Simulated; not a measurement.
# AgAu under changes of volume

One of the cells (17.522 Å³/atom); the others are scaled copies at fixed shape and fractional positions:

```xyz
2
Lattice="2.9352 0.0000 0.0000 -1.4676 2.5419 0.0000 0.0000 0.0000 4.6969" Properties=species:S:1:pos:R:3 pbc="T T T"
Au    1.4676    0.8473    0.0000
Ag    0.0000    0.0000    2.3485
```

The cell comes from a database or a generator and needn't be the stable form of this composition.

- Program: an electronic-structure code
- Functional: LDA
- Potentials or basis: all-electron LAPW, scalar-relativistic
- Cutoff: 242 eV (chosen from the basis error)
- Basis error allowed: 0.001 eV/atom
- k mesh: 10 × 10 × 6
- Occupations: fermi-dirac, width 0.05 eV
- Spin: no spin polarisation

| volume (Å³/atom) | energy over the lowest point (meV/atom) | pressure (GPa) |
| --- | --- | --- |
| 16.470 | 0.00 | -1.4 |
| 16.821 | 6.58 | -4.5 |
| 17.171 | 19.28 | -7.1 |
| 17.522 | ? | ? |
| 17.872 | 59.87 | -11.3 |
| 18.223 | 86.48 | -13.0 |
| 18.573 | 116.54 | -14.5 |

Question: What does the run at 17.522 Å³/atom give?

Answer: Energy over the lowest point 37.27 meV/atom; pressure -9.3 GPa.

Worked out: A Birch-Murnaghan fit of order 3 (a polynomial in V^(-2/3)) to the other rows has its minimum at 16.31 Å³/atom, just outside them, with B0 = V·E''(V) = 158 GPa and B' = 5.4 at fixed shape and positions, which overstates the stiffness. It gives 37.29 meV/atom at 17.522 Å³/atom, against the run's 37.27, and -dE/dV = -9.3 GPa, against -9.3.

Energies are extrapolated to zero smearing.

Timing: 7 timed runs behind this (LDA single point; inputs of 2 atoms) took 36 to 52 s of wall time each (median 46 s), on one thread of Intel Xeon at 2.7 GHz. Launch command: `dft run input.yaml --threads 1 --pin off --max-ram 3072MiB --backend cpu --events-out ev --progress --plain --runs-dir out`. The hosts were shared, and the program was a development build.
